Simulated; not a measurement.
## InSe: density of states with r2SCAN

**What was measured.**

“The Interaction of Hydrogen with the van der Waals Crystal γ-InSe”, 2020, pmc:7321205 reports, for a bulk crystal of InSe at 300 K: band gap 1.25 eV.

Crystal: InSe.

```xyz
4
Lattice="2.0000 1.1547 8.4400 -2.0000 1.1547 8.4400 0.0000 -2.3094 8.4400" Properties=species:S:1:pos:R:3 pbc="T T T"
In    0.0000    0.0000    2.8206
In    0.0000    0.0000    0.0000
Se    0.0000    0.0000   20.9675
Se    0.0000    0.0000   15.6098
```

- Program: an electronic-structure code
- Task: density of states
- Functional: r2SCAN
- Potentials or basis: all-electron LAPW, Dirac moment of small components
- Cutoff: 251 eV (chosen from the basis error)
- Basis error allowed: 0.002 eV/atom
- k mesh: 8 × 8 × 8
- Occupations: fermi-dirac, width 0.1 eV
- Spin: collinear spin, ferromagnetic start
- Starting moments: [0.5, 0.5, 0.0, 0.0] μB

- Pressure: 1.1 GPa
- Largest force: 0.237 eV/Å
- Band gap on the k mesh: 0.88 eV, direct
- Net moment: 0.00 μB per cell
- Absolute moment: 0.00 μB per cell

Forces in eV/Å, atoms in the order of the input:
```
In   0.000  0.000 -0.237
In   0.000  0.000  0.221
Se   0.000  0.000  0.029
Se   0.000  0.000 -0.013
```

Stress tensor (GPa, compression positive):
```
1.49 0.00 0.00
0.00 1.49 0.00
0.00 0.00 0.37
```

Levels at points of the mesh, in eV from the valence-band top:
Spin up:
```csv
k point,band 41,band 42,band 43,band 44,band 45,band 46,band 47,band 48,band 49,band 50
"(0.00, 0.00, 0.00)",-1.50,-1.37,-1.37,-1.27,-1.27,2.06,2.59,4.75,4.75,5.65
"(0.00, 0.00, -0.50)",-3.55,-2.43,-2.42,-2.32,-1.71,1.50,2.30,4.01,4.37,5.13
"(0.00, -0.50, -0.50)",-3.30,-2.72,-2.59,-2.13,-1.55,1.51,2.27,3.68,3.99,4.73
"(-0.50, -0.50, -0.50)",-1.44,-1.44,-1.20,-1.20,0.00,0.88,2.64,4.67,4.67,6.09
```
Spin down:
```tsv
k point	band 41	band 42	band 43	band 44	band 45	band 46	band 47	band 48	band 49	band 50
(0.00, 0.00, 0.00)	-1.50	-1.37	-1.37	-1.27	-1.27	2.06	2.59	4.75	4.75	5.65
(0.00, 0.00, -0.50)	-3.55	-2.43	-2.42	-2.32	-1.71	1.50	2.30	4.01	4.37	5.13
(0.00, -0.50, -0.50)	-3.30	-2.72	-2.59	-2.13	-1.55	1.51	2.27	3.68	3.99	4.73
(-0.50, -0.50, -0.50)	-1.44	-1.44	-1.20	-1.20	0.00	0.88	2.64	4.67	4.67	6.09
```

States per cell in windows of 1 eV (zero at the valence-band top; states under -8 eV left out):
| from (eV) | up | down |
| --- | --- | --- |
| -8.0 | 0.00 | 0.00 |
| -7.0 | 0.94 | 0.94 |
| -6.0 | 0.66 | 0.66 |
| -5.0 | 0.35 | 0.35 |
| -4.0 | 1.18 | 1.18 |
| -3.0 | 2.17 | 2.17 |
| -2.0 | 1.36 | 1.36 |
| -1.0 | 0.35 | 0.35 |
| 0.0 | 0.00 | 0.00 |
| 1.0 | 0.16 | 0.16 |
| 2.0 | 1.64 | 1.64 |
| 3.0 | 0.43 | 0.43 |
| 4.0 | 2.03 | 2.03 |
| 5.0 | 0.75 | 0.75 |

Run time: 3.9 min on 2 threads of Arm Neoverse V2 (shared host), peak memory 1.3 GiB.

Against the measured gap of InSe, 1.25 eV (300 K; “The Interaction of Hydrogen with the van der Waals Crystal γ-InSe”, 2020, pmc:7321205), the calculated 0.88 eV is off by -0.37 eV. Spin-orbit coupling on In, Se is left out. The value is that of r2SCAN on a finite k mesh, which can miss the band edges, without temperature or zero-point motion.

Caveat: spin-orbit coupling is left out, which moves the levels of the heavy elements; the starting moments weren't kept.
